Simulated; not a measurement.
# NiO2: moving one atom along a line

This session takes NiO2 and sets out to measure how stiffly atom 3 (O) is held.

Program: an electronic-structure code. Level of theory: DFT r2SCAN, scalar-relativistic, plane waves, PAW. These are calculated values, not measurements.

**1. The system as given**

The structure is hexagonal, space group P6_3/mmc (No. 194). Conventional cell: a = 2.773 Å, b = 2.773 Å, c = 10.270 Å, α = 90.00°, β = 90.00°, γ = 120.00°. Ni (site symmetry -3m) has 6 O at 1.86 Å as nearest neighbours. Around O (site symmetry 3m) lie 3 Ni at 1.86 Å.

Coordinates:

```
CELL_PARAMETERS angstrom
2.77345 0.00000 0.00000
-1.38673 2.40188 0.00000
0.00000 0.00000 10.27003
ATOMIC_POSITIONS crystal
Ni 0.00000 0.00000 0.00000
Ni 0.00000 0.00000 0.50000
O 0.66667 0.33333 0.09159
O 0.66667 0.33333 0.40841
O 0.33333 0.66667 0.90841
O 0.33333 0.66667 0.59159
```

It goes back to an entry of the Materials Project, which need not be the stable form.

It is the result of an earlier relaxation at this level (volume 11.40 Å³/atom; gap on the mesh: 1.63 eV).

**2. Zero of energy**

The reference gives a free energy of -13959.7795 eV, pressure 0.03 GPa, largest force 0.001 eV/Å and gap on the mesh 1.63 eV. It was computed beforehand with the settings of the runs below.

**3. Setting up moving one atom along a line**

Atom 3 (O) is moved by x along the Cartesian unit vector (0.000, 0.000, 1.000); the cell and all other atoms stay fixed. Forces below are components along that vector, summed over the moved atoms. In a periodic cell its images move with it.

**4. At x = -0.600 Å**

input.yaml

```yaml
crystal:
  lattice:
    - [2.7734522552, 0.0, 0.0]
    - [-1.3867261276, 2.4018801092, 0.0]
    - [0.0, 0.0, 10.2700297085]
  atoms:
    - { symbol: Ni, position: [0.0, 0.0, 0.0] }
    - { symbol: Ni, position: [0.0, 0.0, 0.5] }
    - { symbol: O, position: [0.6666666667, 0.3333333333, 0.0331707051] }
    - { symbol: O, position: [0.6666666667, 0.3333333333, 0.4084068738] }
    - { symbol: O, position: [0.3333333333, 0.6666666667, 0.9084068738] }
    - { symbol: O, position: [0.3333333333, 0.6666666667, 0.5915931262] }
basis:
  ecutwfc: 500
kpoints:
  mp_grid: { grid: [12, 12, 4] }
hamiltonian:
  xc: r2scan
scf:
  occupations: { method: gaussian, width: 0.05 }
output:
  forces: true
  stress: true
  eigenvalues: true
```

On the command line:

```bash
> dft run input.yaml --threads 1 --pin off --max-ram 2560MiB --backend cpu --events-out ev --progress --plain --runs-dir out
```

Standard output, cut to the lines that bear on the results:

```text
Warning: RAYON_NUM_THREADS=1 ignored (pool sized by the plan → 1); use --threads N
[...]
Pseudopotentials: kind: paw
Pseudopotential: Ni, paw, valence charge 18, recommended cutoff 500 eV (meta_gga), Ni.paw
Pseudopotential: O, paw, valence charge 6, recommended cutoff 500 eV (meta_gga), O.paw
Functional definition: r2SCAN
[...]
Crystal: 6 atoms, lattice volume = 68.414 Å³
Basis set: ecut = 500 eV, 1693 PW (Γ), exchange–correlation on 96×96×300 points (64 copies of the dense FFT grid, shifted against one another)
Bands: 36, of which v1, the nominal top of the filled ones, is band 30 counted from 1 (29 counted from 0)
Symmetry: 6 space group operations
Space group: P3m1 (ITA 156), of the structure as read, at distance tolerance 4.1e-5 Å
k-points: 69 of 576 (time reversal used)
[...]
SCF iter   1: F=—  HF=-13955.948833 eV  |F-HF|=—  |Δ(HF+E_count)|=         —  Δρ=3.24e-2  dr2=5.56e-1  dr2_τ=4.48e-1  ethr=1.77e-3  ⟨swp⟩=6.4  Hψ=10473  notcnv=0
[...]
SCF iter  18: F=-13956.147586 eV  HF=-13956.147586 eV  |F-HF|=4.29e-9  |Δ(HF+E_count)|=   1.54e-8  Δρ=1.61e-6  dr2=4.58e-9  dr2_τ=1.57e-10  ethr=1.67e-10  ⟨swp⟩=9.7  Hψ=8568  notcnv=0
[...]
SCF converged after 18 iterations
Free energy (F): -13956.147586 eV
[...]
E sigma→0 (E₀):  -13956.147059 eV
Entropy (-TS):   -0.001053 eV (-0.176 meV/atom)
Fermi energy:    6.922302 eV
[...]
--- Forces (eV/Å), atoms counted from 1 ---
  atom   1  Ni     0.00000000     0.00000000    -8.61348660
  atom   2  Ni     0.00000000    -0.00000000     0.08130597
  atom   3  O      0.00000000     0.00000000    10.52534370
  atom   4  O      0.00000000     0.00000000    -0.09694824
  atom   5  O      0.00000000    -0.00000000    -1.89162047
  atom   6  O     -0.00000000    -0.00000000    -0.00450476
[...]
--- Stress (GPa, compression-positive) ---
       40.695868      -0.000000       0.000000
        0.000000      40.695868      -0.000000
        0.000000      -0.000000      12.347894
  P = ⅓ Tr σ = 31.2465 GPa (312.465 kbar)
--- Band table (eV; the first three rows and the last of 69) ---
[...]
```

It took 90 s on 1 thread of Intel Xeon at 2.50GHz (Skylake/Cascade Lake), shared host; peak memory 0.59 GiB.

**5. x = 0.450 Å**

Changes to input.yaml since step 4:

```diff
@@ -8,3 +8,3 @@
     - { symbol: Ni, position: [0.0, 0.0, 0.5] }
-    - { symbol: O, position: [0.6666666667, 0.3333333333, 0.0331707051] }
+    - { symbol: O, position: [0.6666666667, 0.3333333333, 0.135409942] }
     - { symbol: O, position: [0.6666666667, 0.3333333333, 0.4084068738] }
@@ -24 +24,5 @@
   eigenvalues: true
+  write_density: true
+  write_potential: true
+  elf: true
+  volumetric_format: npy
```

On the command line:

```bash
> dft run input.yaml --threads 1 --pin off --max-ram 2560MiB --backend cpu --events-out ev --progress --plain --runs-dir out
```

Standard output:

```text
Warning: RAYON_NUM_THREADS=1 ignored (pool sized by the plan → 1); use --threads N
Engine: dft, x86_64-unknown-linux-gnu
[... 4 set-up lines as earlier in the session ...]
  parameter k0 = 0.174
  parameter k1 = 0.065
  parameter a1 = 4.9479
  exchange = r2scan_x(k0 = k0, k1 = k1, a1 = a1)
  correlation = r2scan_c
Crystal: 6 atoms, lattice volume = 68.414 Å³
Basis set: ecut = 500 eV, 1693 PW (Γ), exchange–correlation on 96×96×300 points (64 copies of the dense FFT grid, shifted against one another)
Bands: 36, of which v1, the nominal top of the filled ones, is band 30 counted from 1 (29 counted from 0)
[... 2 set-up lines as earlier in the session ...]
k-points: 69 of 576 (time reversal used)
Non-local potential: Ni, projectors of the file, l = 0: 3, l = 1: 2, l = 2: 3, l = 3: 1
Non-local potential: O, projectors of the file, l = 0: 2, l = 1: 2, l = 2: 1
PAW form: soft (Blöchl's): semilocal exchange-correlation on the pseudo side does not see the compensation charge
PAW frozen core: Ni, regenerated for the run's functional (the file was generated under x = pbe(κ = 0.804, μ = 0.2195149727645171), c = pbe(β = 0.06672455060314922))
PAW frozen core: O, regenerated for the run's functional (the file was generated under x = pbe(κ = 0.804, μ = 0.2195149727645171), c = pbe(β = 0.06672455060314922))
PAW one-centre angular grid: Ni, 590 points (default); XC on 160 Gauss nodes
PAW one-centre angular grid: O, 302 points (default); XC on 160 Gauss nodes
Initial density: superposition of atomic densities (neutral atoms: chi_scale 0, normalization atom), corrected by the library's trained network
Initial wavefunctions: pseudopotential atomic-orbital guess
Functional: x = r2scan, c = r2scan; τ floored in thin density (d = 2e-4 eV/Å³)
SCF iter   1: F=—  HF=-13958.184276 eV  |F-HF|=—  |Δ(HF+E_count)|=         —  Δρ=3.17e-2  dr2=8.01e-1  dr2_τ=2.60e-1  ethr=1.77e-3  ⟨swp⟩=6.3  Hψ=10129  notcnv=0
preconditioner: auto → none  [insulator: Δε(μ)=1.033 eV  Ē_g=10.777 eV  σ=0.050 eV  W_gap=1.00  n_scr=14 (ndim 8)  ℏωp=29.8 eV  f_vac=0.233  D(μ)=0.00/eV (n_scr^D=0)  ε∞_Penn≈8.6]
SCF iter   2: F=—  HF=-13961.106138 eV  |F-HF|=—  |Δ(HF+E_count)|=    2.92e0  Δρ=2.37e-1  dr2=6.56e1  dr2_τ=1.54e0  ethr=1.34e-3  ⟨swp⟩=3.0  Hψ=4899  notcnv=0  defer=138  recentre
SCF iter   3: F=—  HF=-13958.366507 eV  |F-HF|=—  |Δ(HF+E_count)|=    2.74e0  Δρ=2.62e-2  dr2=7.10e-1  dr2_τ=8.51e-3  ethr=1.34e-3  ⟨swp⟩=3.2  Hψ=4769  notcnv=0  defer=138
SCF iter   4: F=—  HF=-13958.332664 eV  |F-HF|=—  |Δ(HF+E_count)|=   3.38e-2  Δρ=1.26e-2  dr2=5.80e-2  dr2_τ=2.58e-3  ethr=1.18e-3  ⟨swp⟩=1.2  Hψ=3007  notcnv=0  defer=138
SCF iter   5: F=—  HF=-13958.333112 eV  |F-HF|=—  |Δ(HF+E_count)|=   4.48e-4  Δρ=9.23e-3  dr2=1.55e-2  dr2_τ=2.14e-3  ethr=9.66e-5  ⟨swp⟩=2.0  Hψ=2610  notcnv=0  defer=138
SCF iter   6: F=—  HF=-13958.340744 eV  |F-HF|=—  |Δ(HF+E_count)|=   7.63e-3  Δρ=5.59e-3  dr2=4.76e-2  dr2_τ=1.51e-3  ethr=2.59e-5  ⟨swp⟩=2.0  Hψ=3771  notcnv=0  defer=138
SCF iter   7: F=—  HF=-13958.339038 eV  |F-HF|=—  |Δ(HF+E_count)|=   1.71e-3  Δρ=1.59e-3  dr2=1.33e-3  dr2_τ=9.89e-5  ethr=2.59e-5  ⟨swp⟩=1.1  Hψ=2400  notcnv=0  defer=138
SCF iter   8: F=—  HF=-13958.339043 eV  |F-HF|=—  |Δ(HF+E_count)|=   5.00e-6  Δρ=1.05e-3  dr2=6.01e-4  dr2_τ=2.26e-5  ethr=2.21e-6  ⟨swp⟩=1.1  Hψ=2385  notcnv=0  defer=138
SCF iter   9: F=—  HF=-13958.339004 eV  |F-HF|=—  |Δ(HF+E_count)|=   3.91e-5  Δρ=4.27e-4  dr2=2.27e-4  dr2_τ=5.40e-6  ethr=1.00e-6  ⟨swp⟩=2.8  Hψ=3841  notcnv=0  defer=138
SCF iter  10: F=—  HF=-13958.338989 eV  |F-HF|=—  |Δ(HF+E_count)|=   1.49e-5  Δρ=1.16e-4  dr2=6.63e-6  dr2_τ=3.79e-7  ethr=3.79e-7  ⟨swp⟩=1.0  Hψ=2376  notcnv=0  defer=138
SCF iter  11: F=—  HF=-13958.338989 eV  |F-HF|=—  |Δ(HF+E_count)|=   2.58e-7  Δρ=4.02e-5  dr2=8.36e-7  dr2_τ=5.21e-8  ethr=1.11e-8  ⟨swp⟩=2.2  Hψ=3782  notcnv=0  defer=138
SCF iter  12: F=-13958.338989 eV  HF=-13958.338989 eV  |F-HF|=2.71e-8  |Δ(HF+E_count)|=   1.00e-7  Δρ=1.10e-5  dr2=5.95e-8  dr2_τ=5.65e-9  ethr=1.67e-10  ⟨swp⟩=13.8  Hψ=21145  notcnv=0
SCF 1 converged in 12 iterations: F = -13958.338989 eV  dr2 = 5.95e-8
SCF converged after 12 iterations
Free energy (F): -13958.338989 eV
Harris-Foulkes:  -13958.338989 eV  (|F-HF|=2.71e-8)
Internal energy: -13958.338989 eV  (E = F + TS)
E sigma→0 (E₀):  -13958.338989 eV
Fermi energy:    5.928095 eV
--- Per-component energies (eV) ---
  E_band       = -1159.489254
  E_kinetic    = 1243.400901
  E_local      = -13215.403760  (includes V_loc(G=0)·N_el)
  E_nonlocal   = 1451.103870
  E_hartree    = 5594.946832
  E_xc         = -446.291344
  E_vxc        = -649.539339  (∫ρ·V_xc dr)
  E_paw        = -3903.487581  (= ΣΔE_a)
  E_vpaw       = -1223.121902  (= ΣTr[D̂ρ^β])
  E_aug_tail   = 0.004228  (compensation charges beyond the density's cutoff)
  E_vtau       = 44.169794  (kinetic-family band-sum trace: ∫τ·v_τ [+ j·A + Jᵃ·Aᵃ] dr)
  E_ewald      = -4681.884234
  E_core_change = -0.727901  (= ΣΔE_core)
  E_smearing   = -0.000000  (= −TS)
  E_closure    = 0.000000  (closes the sum)
  Σ components = -13958.338989   (vs F -13958.338989, Δ=0.00e0)
--- Forces (eV/Å), atoms counted from 1 ---
  atom   1  Ni     0.00000000    -0.00000000     4.78777148
  atom   2  Ni     0.00000000     0.00000000    -0.06075885
  atom   3  O      0.00000000    -0.00000000    -5.20648465
  atom   4  O      0.00000000     0.00000000     0.07289125
  atom   5  O      0.00000000    -0.00000000     0.38001769
  atom   6  O     -0.00000000    -0.00000000     0.02655073
  max |Σ_I F_I| component: 1.24e-5 eV/Å
--- Stress (GPa, compression-positive) ---
       -4.715611      -0.000000       0.000000
       -0.000000      -4.715611       0.000000
       -0.000000       0.000000     -17.522840
  P = ⅓ Tr σ = -8.9847 GPa (-89.847 kbar)
--- Band table (eV; the first three rows and the last of 69) ---
  k-point 0: bands = ["-102.4181", "-102.3344", "-61.3670", "-61.3670", "-61.2342", "-61.2342", "-61.1304", "-61.1197", "-15.1075", "-14.5237", "-12.7475", "-12.3689", "-0.3472", "-0.0751", "-0.0751", "0.0633", "0.7382", "0.7382", "3.0981", "3.0981", "3.2286", "3.2286", "3.3962", "4.3309", "4.5527", "4.5527", "4.9777", "5.1575", "5.3986", "5.3986", "7.3936", "7.3936", "8.2299", "8.2299", "12.8703", "15.2308"]
  k-point 1: bands = ["-102.4181", "-102.3344", "-61.3670", "-61.3670", "-61.2342", "-61.2342", "-61.1304", "-61.1197", "-15.1072", "-14.5243", "-12.7453", "-12.3708", "-0.2976", "-0.0751", "-0.0751", "0.0015", "0.7382", "0.7382", "3.0981", "3.0981", "3.2286", "3.2286", "3.4402", "4.3344", "4.5528", "4.5528", "4.8933", "5.2020", "5.3984", "5.3984", "7.3938", "7.3938", "8.2298", "8.2298", "12.9527", "14.8201"]
  k-point 2: bands = ["-102.4181", "-102.3344", "-61.3670", "-61.3670", "-61.2342", "-61.2342", "-61.1304", "-61.1197", "-15.1070", "-14.5250", "-12.7432", "-12.3728", "-0.2078", "-0.1003", "-0.0751", "-0.0751", "0.7382", "0.7382", "3.0981", "3.0981", "3.2286", "3.2286", "3.4862", "4.3391", "4.5529", "4.5529", "4.8223", "5.2297", "5.3981", "5.3981", "7.3939", "7.3939", "8.2297", "8.2297", "13.0500", "14.5484"]
  k-point 68: bands = ["-102.4123", "-102.3290", "-61.4064", "-61.4064", "-61.2722", "-61.2681", "-61.1222", "-61.1102", "-13.3935", "-13.0377", "-13.0288", "-11.5054", "-0.2889", "-0.2532", "-0.2447", "0.4131", "0.8721", "1.0960", "1.9785", "2.0676", "2.3249", "2.3998", "2.6777", "2.7696", "3.3613", "3.9798", "4.1621", "4.5267", "4.5780", "4.6766", "6.4232", "7.0006", "7.4614", "7.4860", "18.8604", "19.0498"]
```

Run time: 88 s. Hardware: 1 thread of Intel Xeon at 2.50GHz (Skylake/Cascade Lake), shared host; peak memory 0.58 GiB.

Density in a lattice plane of the grid's cell (edges 2.77 and 10.27 Å, at 0.000 of the third edge), which holds Ni.

Ten even steps from ' ' (0.01 e/Å³) to '@' (60.28 e/Å³):
```
..          
            
            
            
            
            
            
            
..          
@@..      ..
..          
            
            
            
            
            
            
            
..          
@@..      ..
```
Columns run along the first of these edges and rows up along the second, over one cell in 6 and 20 even steps from the bottom left corner. Atoms in the plane (fractional): Ni at (0.00, 0.00), Ni at (0.00, 0.50).

ELF in the same plane.

Ten even steps from ' ' (0.00) to '@' (0.75):
```
++::--**--::
....**@@**..
    ++##++  
    ..::..  
            
    ..::..  
    ++##++  
....**@@**..
++::--**--::
@@++......++
++::--**--::
....**@@**..
    ++##++  
      ..    
            
    ==##==  
  ..##@@##..
....**%%++..
++::..::..::
@@++......++
```
Columns run along the first of these edges and rows up along the second, over one cell in 6 and 20 even steps from the bottom left corner. Atoms in the plane (fractional): Ni at (0.00, 0.00), Ni at (0.00, 0.50).

Both are smooth fields of the valence electrons: close to the nuclei they are not physical.

The highest ELF values outside the cores: 0.89 beside O, off the lines to its neighbours, 0.6 Å from O; 0.88 in the shell around O, 0.6 Å from O.

**6. x = -0.300 Å**

Changes to input.yaml since step 5:

```diff
@@ -8,3 +8,3 @@
     - { symbol: Ni, position: [0.0, 0.0, 0.5] }
-    - { symbol: O, position: [0.6666666667, 0.3333333333, 0.135409942] }
+    - { symbol: O, position: [0.6666666667, 0.3333333333, 0.0623819157] }
     - { symbol: O, position: [0.6666666667, 0.3333333333, 0.4084068738] }
@@ -24,5 +24 @@
   eigenvalues: true
-  write_density: true
-  write_potential: true
-  elf: true
-  volumetric_format: npy
```

On the command line:

```bash
> dft run input.yaml --threads 1 --pin off --max-ram 2560MiB --backend cpu --events-out ev --progress --plain --runs-dir out
```

Standard output, cut to the lines that bear on the results:

```text
Warning: RAYON_NUM_THREADS=1 ignored (pool sized by the plan → 1); use --threads N
[...]
[... 4 set-up lines as earlier in the session ...]
[...]
Crystal: 6 atoms, lattice volume = 68.414 Å³
Basis set: ecut = 500 eV, 1693 PW (Γ), exchange–correlation on 96×96×300 points (64 copies of the dense FFT grid, shifted against one another)
Bands: 36, of which v1, the nominal top of the filled ones, is band 30 counted from 1 (29 counted from 0)
[... 2 set-up lines as earlier in the session ...]
k-points: 69 of 576 (time reversal used)
[...]
SCF iter   1: F=—  HF=-13958.622801 eV  |F-HF|=—  |Δ(HF+E_count)|=         —  Δρ=2.93e-2  dr2=4.47e-1  dr2_τ=3.61e-1  ethr=1.77e-3  ⟨swp⟩=6.6  Hψ=10488  notcnv=0
[...]
SCF iter  12: F=-13958.817898 eV  HF=-13958.817898 eV  |F-HF|=6.93e-8  |Δ(HF+E_count)|=   8.30e-9  Δρ=1.26e-5  dr2=7.66e-8  dr2_τ=2.67e-9  ethr=1.67e-10  ⟨swp⟩=11.3  Hψ=12222  notcnv=0
[...]
SCF converged after 12 iterations
Free energy (F): -13958.817898 eV
[...]
E sigma→0 (E₀):  -13958.817898 eV
Fermi energy:    6.404680 eV
[...]
--- Forces (eV/Å), atoms counted from 1 ---
  atom   1  Ni     0.00000000     0.00000000    -5.81963462
  atom   2  Ni    -0.00000000    -0.00000000     0.03820470
  atom   3  O     -0.00000000     0.00000000     6.47872528
  atom   4  O      0.00000000     0.00000000    -0.03511662
  atom   5  O      0.00000000    -0.00000000    -0.64697950
  atom   6  O     -0.00000000    -0.00000000    -0.01523338
[...]
--- Stress (GPa, compression-positive) ---
       14.566601       0.000000      -0.000000
        0.000000      14.566601      -0.000000
        0.000000      -0.000000      11.019150
  P = ⅓ Tr σ = 13.3841 GPa (133.841 kbar)
--- Band table (eV; the first three rows and the last of 69) ---
[...]
```

Wall time 73 s (1 thread of Intel Xeon at 2.50GHz (Skylake/Cascade Lake), shared host); peak memory 0.59 GiB.

**7. All points together**

Collected from the runs (energy zero: the undisturbed cell):

```tsv
x (Å)	ΔE (meV/cell)	force on the moved atoms (eV/Å)	pressure (GPa)	gap on the mesh (eV)
-0.600	3631.9	10.525	31.2	0.09
-0.300	961.6	6.479	13.4	1.00
0.000	0.0	0.001	0.0	1.63
0.450	1440.5	-5.207	-9.0	0.98
```

**8. Summary of results**

```
                                                        quantity        value
force constant along x, from the points at -0.300, 0 and 0.450 Å  17.58 eV/Å²
```

The restoring force grows by 17.58 eV/Å per Å near the site; for the mass of O against a rigid frame that is a vibration of about 547 cm⁻¹. The step of 0.45 Å is wide, so anharmonic terms mix in. No sampled point lies below the undisturbed cell. The gap on the mesh stays between 0.09 and 1.63 eV. Layers here are held mostly by dispersion, which this level lacks, so their spacing and the stiffness across them are unreliable there.
